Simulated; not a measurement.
All numbers below come from an electronic-structure code, DFT PBE, scalar-relativistic, plane waves, PAW. All cells share a 420 eV cutoff and Γ-centred k meshes spaced about 0.3 Å⁻¹ or finer (0.25 for metals, 2π included). No spin polarisation.

This relaxed Li5Sn2 cell comes from a structure search over trial cells.

```
Li Sn
1.0
     2.35866    1.36177    6.59303
    -2.35866    1.36177    6.59303
     0.00000   -2.72355    6.59303
Li Sn
5 2
Direct
  0.50000 0.50000 0.50000
  0.64558 0.64558 0.64558
  0.21410 0.21410 0.21410
  0.78590 0.78590 0.78590
  0.35442 0.35442 0.35442
  0.92618 0.92618 0.92618
  0.07382 0.07382 0.07382
```

Question: Is it a true minimum?

Answer: As far as tested, yes. The phonons at Γ show no imaginary mode. (Phonon run: 12×12×12 k mesh, Gaussian smearing of 0.10 eV.) After random moves of the atoms it relaxes back. Other q points weren't tested. The optical modes at Γ run from 57 to 362 cm⁻¹. Li on a site of symmetry -3m has 8 Li at 2.88 Å and 6 Sn at 3.28 Å; around Li on a site of symmetry 3m lie 5 Li at 2.78–2.88 Å, 3 Sn at 2.92 Å, 3 Sn at 3.31 Å and 3 Li at 3.34 Å; Li on a second site of symmetry 3m is surrounded by 4 Sn at 2.77–2.87 Å, 4 Li at 2.78–2.88 Å and 6 Li at 3.31–3.34 Å; Sn has 7 Li at 2.77–2.92 Å, 1 Sn at 2.92 Å and 6 Li at 3.28–3.31 Å. It has the structure into which a cell as deposited in COD relaxes.

Phonons of metals hang on the k mesh and the smearing.

Wall time of the runs, where recorded: PBE cell relaxation (3 runs, 7 atoms), 2.9 min each on one thread; PBE phonon run, 11 min on 3 threads. They ran on Arm Neoverse V2. Launch command of the longest: `dft run input.yaml --threads 3 --pin off --max-ram 7680MiB --backend cpu --events-out ev --progress --plain --runs-dir out`. This isn't a like-for-like benchmark. The hosts were shared with other jobs. The program was a development build.
